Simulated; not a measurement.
**BeSe: convergence with LAPW's plane-wave cutoff**

Aim: hold BeSe and all else fixed and vary LAPW's plane-wave cutoff, to see how far energy and properties move.

Method: DFT, PBE, all-electron LAPW, scalar-relativistic.

2 further runs of the same task are left out: 2 that didn't finish. Runs told in other sessions of the task aren't counted.

**1. The starting structure**

It takes space group F-43m (No. 216, cubic). Conventional cell: a = 5.070 Å, b = 5.070 Å, c = 5.070 Å, α = 90.00°, β = 90.00°, γ = 90.00°. Around Be (site symmetry -43m) lie 4 Se at 2.20 Å. Se (site symmetry -43m) has 4 Be at 2.20 Å in its first shell of neighbours.

Coordinates:

```
CELL_PARAMETERS angstrom
0.00000 2.53500 2.53500
2.53500 0.00000 2.53500
2.53500 2.53500 0.00000
ATOMIC_POSITIONS crystal
Be 0.00000 0.00000 0.00000
Se 0.75000 0.75000 0.75000
```

The cell comes from a crystallographic database entry that wasn't checked; take it as a given geometry, which may be far from equilibrium.

Atoms are numbered in the order of the input: Be1, Se2.

**2. With plane-wave cutoff typed as 90 eV**

File input.yaml:

```yaml
crystal:
  lattice:
    - [0.0, 2.535, 2.535]
    - [2.535, 0.0, 2.535]
    - [2.535, 2.535, 0.0]
  atoms:
    - { symbol: Be, position: [0.0, 0.0, 0.0] }
    - { symbol: Se, position: [0.75, 0.75, 0.75] }
kpoints:
  mp_grid: { grid: [10, 10, 10] }
scf:
  occupations: { method: fermi_dirac, width: 0.02 }
hamiltonian:
  xc: pbe
  pseudopotentials: { kind: all_electron, lapw: { basis_error: 0.001 } }
output:
  forces: true
  stress: true
  eigenvalues: true
basis:
  ecutwfc: 90
```

Started as:

```sh
$ dft run input.yaml --threads 1 --pin off --max-ram 2048MiB --backend cpu --events-out ev --progress --plain --runs-dir out
```

**3. With plane-wave cutoff typed as 150 eV**

input.yaml, as its differences from that of step 2:

```diff
@@ -20,2 +20,2 @@
 basis:
-  ecutwfc: 90
+  ecutwfc: 150
```

**4. With plane-wave cutoff typed as 400 eV**

input.yaml, as its differences from that of step 3:

```diff
@@ -20,2 +20,2 @@
 basis:
-  ecutwfc: 150
+  ecutwfc: 400
```

**5. With plane-wave cutoff typed as 500 eV**

input.yaml, as its differences from that of step 4:

```diff
@@ -20,2 +20,2 @@
 basis:
-  ecutwfc: 400
+  ecutwfc: 500
```

(Steps that only read results are left out.)

Before running it: what results should come out? Wanted: energy error of the loosest run; pressure, lowest to highest; gap, lowest to highest.

The runs gave:

| quantity | value |
| --- | --- |
| energy error of the loosest run (LAPW) | 119.9 meV/atom |
| within 1 meV/atom from | cutoff 400 eV |
| pressure, lowest to highest (LAPW) | 5.34 to 7.10 GPa |
| gap, lowest to highest (LAPW) | 2.54 to 2.55 eV |

**Reading.** At the loosest setting in the table the energy misses the tightest run by 119.9 meV/atom; from cutoff 400 eV on, all lie within 1 meV/atom of it. The energy falls at every step, as a growing basis should make it. The pressure spans 1.76 GPa (LAPW). The tightest run took 31 s against 6.1 s for the loosest.

These are semilocal Kohn-Sham gaps, which aren't the measured quantity. Such gaps usually fall short of the measured ones.

Hardware used for the timed runs behind this: one thread of Arm Neoverse V1. The hosts were shared with other jobs. The program was a development build.
